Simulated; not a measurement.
**Epitaxial strain in BaTiO₃: moduli and critical thickness**

These are results of DFT PBE, scalar-relativistic, plane waves, PAW, not measurements. Settings: 420 eV cutoff, 8×8×8 k-mesh, Gaussian smearing of 0.02 eV, no spin polarisation.

Reference structure (relaxed):

```xyz
5
Lattice="4.0193 0.0000 0.0000 0.0000 4.0193 0.0000 0.0000 0.0000 4.0193" Properties=species:S:1:pos:R:3 pbc="T T T"
Ba    2.0096    2.0096    2.0096
Ti    0.0000    0.0000    0.0000
O     2.0096    0.0000    0.0000
O     0.0000    2.0096    0.0000
O     0.0000    0.0000    2.0096
```

The a-b plane is strained alike in both directions, as on a substrate, while c and the atoms relax within the symmetry that the strain leaves. Stress is positive in compression; energies are free energies at the smearing used, per atom.

```csv
strain (%),c (Å),σ in plane (GPa),ΔE (meV/atom)
-3.0,4.1163,10.98,25.13
-2.0,4.0820,6.92,10.74
-1.0,4.0497,3.27,2.58
+0.0,4.0193,0.00,0.00
+1.0,3.9910,-2.94,2.39
+2.0,3.9643,-5.59,9.39
+3.0,3.9396,-7.98,20.49
```

Problem. Get the biaxial modulus twice, from the stresses and from the energies of the innermost pair.

Solution. From stress: M = −Δσ/Δε = (3.27 − (-2.94)) / 0.020 = 311 GPa. Two in-plane directions each store σε/2, so the energy density is Mε²: M = (mean ΔE)/(V ε²) = 2.49 meV / (12.986 Å³ × 0.010²) × 0.16022 GPa Å³/meV = 307 GPa. The two agree.

Problem. How well does Mε², with M from the stresses, predict the outermost points?

Solution. 22.7 meV predicted against 25.1 computed at -3.0 %; 22.7 meV predicted against 20.5 computed at +3.0 %. Compression costs more than stretching, the usual sign of bonds that stiffen as they shorten.

Problem. How does c respond, and up to what thickness can a film with 1 % or 2 % misfit stay coherent on a thick substrate?

Solution. c answers with ε_c = −0.73 ε. In an isotropic solid that ratio is 2ν/(1 − ν), so ν = r/(2 + r) = 0.27. A film of thickness h stores Mε²h per area, 31.1 mJ/m² per nm at 1 %. The Matthews–Blakeslee balance for pure edge misfit dislocations, h = b/(8πf(1 + ν)) × (ln(h/b) + 1), with b taken as the in-plane vector a = 4.02 Å, solved by iteration, gives 4.2 nm at f = 1 % and 1.4 nm at 2 %. This is an isotropic estimate in which the moduli cancel; the real Burgers vector, glide system, anisotropy and slow kinetics can shift it by a factor of a few, mostly upward.

Symmetry holds off the tilts and polar distortions that many cubic perovskites undergo.

Compression costs more energy than equal tension at every strain computed, and the in-plane stress stiffens steadily from the stretched to the compressed side. The likely origin is the short-range repulsion between Ti and O, which climbs steeply as the in-plane Ti–O bonds shorten, whereas stretching moves them onto the softer side of the potential. The c axis shows the same anharmonicity: it lengthens more under compression than it contracts under equal tension, so the ratio of 0.73 describes small strains and not the whole range.

The critical thickness falls from 4.2 to 1.4 nm when the misfit doubles, more than a simple inverse law would give, because the logarithmic dislocation term shrinks too. With the moduli cancelled, this estimate cannot tell compressive from tensile films, despite their different elastic cost. In ferroelectric BaTiO₃, compression favours polarisation along c and tension favours it in the plane, so the elastic response found here is best read as the nonpolar background to that coupling.

Cost: 14 of the runs behind this (inputs of 5 atoms) needed 3.5 to 47 s of wall time each (median 14 s), on one thread of Arm Neoverse V2. For example: PBE single point, 3.5 s; PBE cell relaxation (6 runs), 31 to 47 s each. Launch command: `dft run input.yaml --threads 1 --pin off --max-ram 2560MiB --backend cpu --events-out ev --progress --plain --runs-dir out`. This isn't a like-for-like benchmark. The hosts were shared, so the times are rough. The program was a development build.
